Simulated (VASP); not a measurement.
# AlP: restarted molecular dynamics, 2 variants

AlP, F-43m (no. 216), 8 atoms in the cell. PBE, molecular dynamics; PAW potentials P, Al (PBE set).

| Restart from | Temperature at the end (K) | The same without a restart (K) | Potential energy at the end (eV/atom) | The same without a restart (eV/atom) | Electronic steps in the first step after the restart | Time (s) |
|---|---|---|---|---|---|---|
| CONTCAR with velocities, WAVECAR read | 471.0 | 471.0 | -5.11822 | -5.11822 | 4 | 89 |
| CONTCAR with velocities, no WAVECAR | 471.0 | 471.0 | -5.11822 | -5.11822 | 14 | 86 |

Limits: 120 fs of 8 atoms are too short for converged averages; the cell is only 5.5 Å across, so each atom moves in step with near copies of itself.

## Input of the first row

INCAR.step1:
```
SYSTEM = AlP
ALGO = Normal
EDIFF = 1E-6
ENCUT = 260
GGA = PE
IBRION = 0
ISIF = 2
ISMEAR = 0
ISYM = 0
KPAR = 2
LASPH = .TRUE.
LCHARG = .FALSE.
LREAL = Auto
LWAVE = .TRUE.
MDALGO = 2
NELM = 60
NELMIN = 4
NSW = 30
POTIM = 2.0
PREC = Normal
RANDOM_SEED = 157857 0 0
SIGMA = 0.05
SMASS = -3
TEBEG = 600
```

INCAR.step2, as INCAR.step1 but for:
```
- LWAVE = .TRUE.
+ LWAVE = .FALSE.
```

KPOINTS:
```
k-points
0
Monkhorst-Pack
  2 2 2
```

POSCAR.step1:
```
AlP
1.0
    5.4510000000      0.0000000000      0.0000000000
    0.0000000000      5.4510000000      0.0000000000
    0.0000000000      0.0000000000      5.4510000000
P Al
4 4
Direct
    0.2500000000      0.2500000000      0.2500000000
    0.2500000000      0.7500000000      0.7500000000
    0.7500000000      0.2500000000      0.7500000000
    0.7500000000      0.7500000000      0.2500000000
    0.0000000000      0.0000000000      0.0000000000
    0.0000000000      0.5000000000      0.5000000000
    0.5000000000      0.0000000000      0.5000000000
    0.5000000000      0.5000000000      0.0000000000
```

Commands (each step's output is kept before the next begins):
```
cat potpaw_PBE.64/P/POTCAR potpaw_PBE.64/Al/POTCAR > POTCAR
cp INCAR.step1 INCAR
cp POSCAR.step1 POSCAR
mpirun -np 2 vasp_std > vasp.out
cp CONTCAR POSCAR
cp INCAR.step2 INCAR
mpirun -np 2 vasp_std > vasp.out
```

Changes of the last row against the first:
```
(step 1)
- LWAVE = True
+ LWAVE = False
```

VASP 6.6.1 took 89 s on 2 cores (AMD EPYC 7R13 (Zen 3)), a shared host.
